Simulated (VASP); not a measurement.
# ScAl under changes of volume

One of the cells (19.525 Å³/atom); the others are scaled copies at fixed shape and fractional positions:

```
CELL_PARAMETERS angstrom
3.39267 0.00000 0.00000
0.00000 3.39267 0.00000
0.00000 0.00000 3.39267
ATOMIC_POSITIONS crystal
Sc 0.50000 0.50000 0.50000
Al 0.00000 0.00000 0.00000
```

The cell comes from a database or a generator and needn't be the stable form of this composition.

```yaml
Program: VASP 6.6.1
Functional: PBE
Potentials_or_basis: VASP PAW PBE potentials, release 64 (Sc_sv, Al)
Cutoff: 520 eV
k_mesh: 8 × 8 × 8
Occupations: fermi-dirac, width 0.05 eV
Spin: no spin polarisation
```

| volume (Å³/atom) | energy over the lowest point (meV/atom) | pressure (GPa) |
| --- | --- | --- |
| 17.994 | ? | ? |
| 18.377 | 11.18 | 4.2 |
| 18.759 | 3.35 | 2.3 |
| 19.525 | 0.00 | -0.9 |
| 19.908 | 3.69 | -2.2 |
| 20.291 | 10.50 | -3.5 |

**Question.** What does the run at 17.994 Å³/atom give?

**Answer.** Energy over the lowest point 23.67 meV/atom; pressure 6.3 GPa.

Worked out: A Birch-Murnaghan fit of order 3 (a polynomial in V^(-2/3)) to the other rows has its minimum at 19.31 Å³/atom with B0 = V·E''(V) = 77 GPa and B' = 4.3. It gives 23.76 meV/atom at 17.994 Å³/atom, against the run's 23.67, and -dE/dV = 6.3 GPa, against 6.3.

Energies are extrapolated to zero smearing.

Run times: 6 timed runs behind this (PBE equation of state; inputs of 2 atoms) took 15 to 18 s of wall time each (median 16 s), on one MPI rank of Intel Xeon Platinum 8488C (Sapphire Rapids). Launch command: `mpirun -np 1 vasp_std > vasp.out`. The hosts were shared with other jobs.
